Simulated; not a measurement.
# SrThF6 (P-6m2): zero-pressure volume and bulk modulus with RPBE

An exercise on one series of results from a longer session: the logs are not shown, and one member is left open.

Program: an electronic-structure code. Level of theory: DFT RPBE, scalar-relativistic, plane waves, PAW. These are calculated values, not measurements.

6 further runs of the same task are left out: 6 set aside as unsound or not needed.

**The structure to begin with**

Symmetry: P-6m2, No. 187, hexagonal system. The conventional cell has a = 4.187 Å, b = 4.187 Å, c = 7.524 Å, α = 90.00°, β = 90.00°, γ = 120.00°. F (site symmetry -6m2) is surrounded by 3 Sr at 2.42 Å. Around F (site symmetry -6m2) lie 3 Th at 2.42 Å. F (site symmetry 3m) has 7 F at 2.32 to 2.68 Å and 1 Sr at 2.60 Å and 3 Th at 2.68 Å as nearest neighbours. F (site symmetry 3m) is surrounded by 1 Th at 2.20 Å. Sr (site symmetry -6m2) has 5 F at 2.42 to 2.60 Å as nearest neighbours. Th (site symmetry -6m2) has 5 F at 2.20 to 2.42 Å as nearest neighbours.

As a file:

```cif
data_structure
_symmetry_space_group_name_H-M 'P-6m2'
_symmetry_Int_Tables_number 187
_cell_length_a 4.1872
_cell_length_b 4.1872
_cell_length_c 7.5237
_cell_angle_alpha 90.000
_cell_angle_beta 90.000
_cell_angle_gamma 120.000
_cell_volume 114.24
loop_
_atom_site_label
_atom_site_type_symbol
_atom_site_symmetry_multiplicity
_atom_site_Wyckoff_symbol
_atom_site_fract_x
_atom_site_fract_y
_atom_site_fract_z
_atom_site_occupancy
F1 F 1 a 0.00000 0.00000 0.00000 1
F2 F 1 b 0.00000 0.00000 0.50000 1
F3 F 2 i 0.66667 0.33333 0.34562 1
F4 F 2 h 0.33333 0.66667 0.79303 1
Sr1 Sr 1 e 0.66667 0.33333 0.00000 1
Th1 Th 1 d 0.33333 0.66667 0.50000 1
```

An earlier run at PBE left this cell at 14.280 Å³/atom and 0.02 GPa (6×6×4 mesh), gap on the mesh 5.23 eV.

Set-up of the first run:

File input.yaml:

```yaml
crystal:
  lattice:
    - [4.187194571, 0.0, 0.0]
    - [-2.0935972855, 3.626216869, 0.0]
    - [0.0, 0.0, 7.5237271516]
  atoms:
    - { symbol: F, position: [0.0, 0.0, 0.0] }
    - { symbol: F, position: [0.0, 0.0, 0.5] }
    - { symbol: F, position: [0.6666666667, 0.3333333333, 0.3456161021] }
    - { symbol: F, position: [0.3333333333, 0.6666666667, 0.7930331] }
    - { symbol: F, position: [0.3333333333, 0.6666666667, 0.2069669] }
    - { symbol: F, position: [0.6666666667, 0.3333333333, 0.6543838979] }
    - { symbol: Sr, position: [0.6666666667, 0.3333333333, 0.0] }
    - { symbol: Th, position: [0.3333333333, 0.6666666667, 0.5] }
basis:
  ecutwfc: 420
  ecutrho_ratio: 4
kpoints:
  mp_grid: { grid: [6, 6, 4] }
hamiltonian:
  xc: rpbe
scf:
  occupations: { method: gaussian, width: 0.05 }
output:
  forces: true
  stress: true
  eigenvalues: true
relax:
  f_tol: 0.02
  max_steps: 40
  cell: { stress_tol: 0.2, fix: [volume] }
```

On the command line:

```console
> dft run input.yaml --threads 8 --pin off --max-ram 12288MiB --backend cpu --events-out ev --progress --plain --runs-dir out
```

Among the steps run: At the given cell; Stepping to 14.640 Å³/atom; Stepping to 15.002 Å³/atom; Volume × 0.98 of the new zero; Volume × 1.02 of the new zero; Volume × 0.96 of the new zero; Volume × 1.04 of the new zero.

One of the session's tables, all rows but one given; the rest of the session is left out.

It belongs to the step «Energy and pressure against volume». 

```
volume (Å³/atom)  energy (meV/atom)  pressure (GPa)
          14.402               5.59            3.07
          14.702                  ?               ?
          15.002               0.00            0.01
          15.302               1.19           -1.27
          15.602               4.61           -2.39
```

Estimate the missing values for volume (Å³/atom) = 14.702.

Worked estimate for «energy (meV/atom)». A straight line through the neighbours (14.402, 5.59) and (15.002, 0.00) gives 5.59 + (0.00 − 5.59) × (14.702 − 14.402) / (15.002 − 14.402) = 2.79; a parabola fitted to 3 rows on both sides gives 1.47.

The run gave: energy (meV/atom): 1.39; pressure (GPa): 1.45. In «energy (meV/atom)» the line misses by +1.40 and the parabola by +0.08.

Wall time of the runs with 8 atoms in the input, where recorded: PBE fixed-volume relaxation, 4.8 s; RPBE fixed-volume relaxation (7 runs), 5.1 to 6.8 s each. They ran on 8 threads of Arm Neoverse V2. The times give a sense of scale, and aren't a controlled comparison. The hosts were shared, and the program was a development build.
